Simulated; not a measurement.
A sound run on NbIr (P4/mmm), total moment held at 3.2 μB (DFT, PBE, PAW with the program's default frozen-core files, scalar-relativistic):

```yaml
crystal:
  lattice:
    - [2.850347435, 0.0, 0.0]
    - [0.0, 2.850347435, 0.0]
    - [0.0, 0.0, 3.861]
  atoms:
    - { symbol: Nb, position: [0.5, 0.5, 0.5], spin: 1.6 }
    - { symbol: Ir, position: [0.0, 0.0, 0.0], spin: 1.6 }
magnetization:
  spin_polarized: true
  initial_magnetization: 3.2
  spin_locking: { lock_magnetization: hard }
kpoints:
  mp_grid: { grid: [10, 10, 8] }
scf:
  occupations: { method: fermi_dirac, width: 0.08 }
  lower_state_search: "off"
hamiltonian:
  xc: pbe
  pseudopotentials: { kind: paw, paw: { folder: soft_1 } }
output:
  forces: true
  stress: true
  eigenvalues: true
```

It converged in 10 iterations. Site moments (μB): Nb1 1.45, Ir2 1.02. Cell moment 3.20 μB. Pressure 24.89 GPa.

The input is then changed, output keys apart:

```diff
+  mixing: { algorithm: msr1, beta: 0.1 }
```

Q: What happens?

A: The calculation finished and met its thresholds. Free energy -16487.9305 eV against -16487.9305 eV, cell moment 3.20 μB, pressure 24.89 GPa. The change did no harm here: the energy is that of the sound run to 1 meV per atom.
```
Warning: output.stress: scf.convergence.dr2_threshold = 1e-7 eV (the SCF's general default) is looser than the 2e-10 eV advised for a printed stress (1e-10 eV for each atom of the cell: 2). What an SCF threshold leaves in a stress goes as its square root, and in the free energy as the threshold itself, and one threshold admits the most on a small cell: of the crystals measured, under no hybrid fun …
Engine: dft
Pseudopotentials: kind: paw
Pseudopotential: Nb, paw, valence charge 13, recommended cutoff 420 eV (normal), <dir>
Pseudopotential: Ir, paw, valence charge 17, recommended cutoff 420 eV (normal), <dir>
Functional definition: PBE
  parameter kappa = 0.804
  parameter beta = 0.06672455060314922
  exchange = pbe_x(kappa = kappa, mu = beta*pi^2/3)
  correlation = pbe_c(beta = beta)
Crystal: 2 atoms, lattice volume = 31.369 Å³
Basis set: ecut = 420 eV, 625 PW (Γ), exchange–correlation on 40×40×54 points (8 copies of the dense FFT grid, shifted against one another)
Bands: 21, of which v1, the nominal top of the filled ones, is band 15 counted from 1 (14 counted from 0)
Symmetry: 16 space group operations
Space group: P4/mmm (ITA 123), of the structure as read, at distance tolerance 3.2e-5 Å
Magnetic group: BNS 123.339 (UNI 999), of the structure as read, at distance tolerance 3.2e-5 Å
k-points: 105 of 800
Non-local potential: Nb, projectors of the file, l = 0: 3, l = 1: 2, l = 2: 2, l = 3: 1
Non-local potential: Ir, projectors of the file, l = 0: 3, l = 1: 2, l = 2: 2, l = 3: 1
PAW form: soft (Blöchl's): semilocal exchange-correlation on the pseudo side does not see the compensation charge
[...]
  E_aug_tail   = 0.000401  (compensation charges beyond the density's cutoff)
  E_ewald      = -3772.092111
  E_smearing   = -0.040922  (= −TS)
  E_closure    = -0.000000  (closes the sum)
  Σ components = -16487.930495   (vs F -16487.930495, Δ=0.00e0)
--- Forces (eV/Å), atoms counted from 1 ---
  atom   1  Nb     0.00000000    -0.00000000     0.00000000
  atom   2  Ir    -0.00000000    -0.00000000     0.00000000
  max |Σ_I F_I| component: 1.52e-29 eV/Å
--- Stress (GPa, compression-positive) ---
       25.403759       0.000000       0.000000
        0.000000      25.403759       0.000000
        0.000000       0.000000      23.866798
  P = ⅓ Tr σ = 24.8914 GPa (248.914 kbar)
--- Band table (eV; the first three rows and the last of 210) ---
  k-point 0 ↑: bands = ["-70.3819", "-32.9760", "-27.2485", "-27.1938", "-27.1938", "-9.1126", "-8.6695", "-8.6695", "12.9557", "15.4589", "15.8737", "19.2987", "19.2987", "20.3087", "21.1374", "22.9261", "25.3255", "25.9923", "26.1427", "26.1427", "32.9344"]
  k-point 1 ↑: bands = ["-70.3819", "-32.9773", "-27.2460", "-27.1936", "-27.1936", "-9.1291", "-8.6708", "-8.6708", "13.1850", "15.5996", "15.9663", "19.3991", "19.3991", "20.1026", "21.1684", "22.6011", "24.7197", "25.6701", "25.6701", "25.9244", "33.6577"]
  k-point 2 ↑: bands = ["-70.3818", "-32.9804", "-27.2399", "-27.1932", "-27.1932", "-9.1688", "-8.6737", "-8.6737", "13.8194", "15.9802", "16.2255", "19.5850", "19.6775", "19.6775", "21.2465", "21.5922", "23.6064", "24.6854", "24.6854", "25.7590", "35.3860"]
  k-point 104 ↓: bands = ["-69.8465", "-31.7871", "-26.7637", "-26.7637", "-26.6379", "-8.4134", "-8.4134", "-7.9017", "17.5236", "18.7148", "18.7148", "18.9355", "20.3611", "20.3611", "20.9635", "23.7004", "25.3786", "28.8954", "28.8966", "32.5893", "32.5893"]
```

Cost: of two timed runs behind this (inputs of 2 atoms), the shorter took 12 s of wall time and the longer 14 s, on one thread of Intel Xeon Platinum 8259CL (Skylake/Cascade Lake). Launch command: `dft run input.yaml --threads 1 --pin off --max-ram 3072MiB --backend cpu --events-out ev --progress --plain --runs-dir out`. The hosts were shared, so the times are rough. The program was a development build.
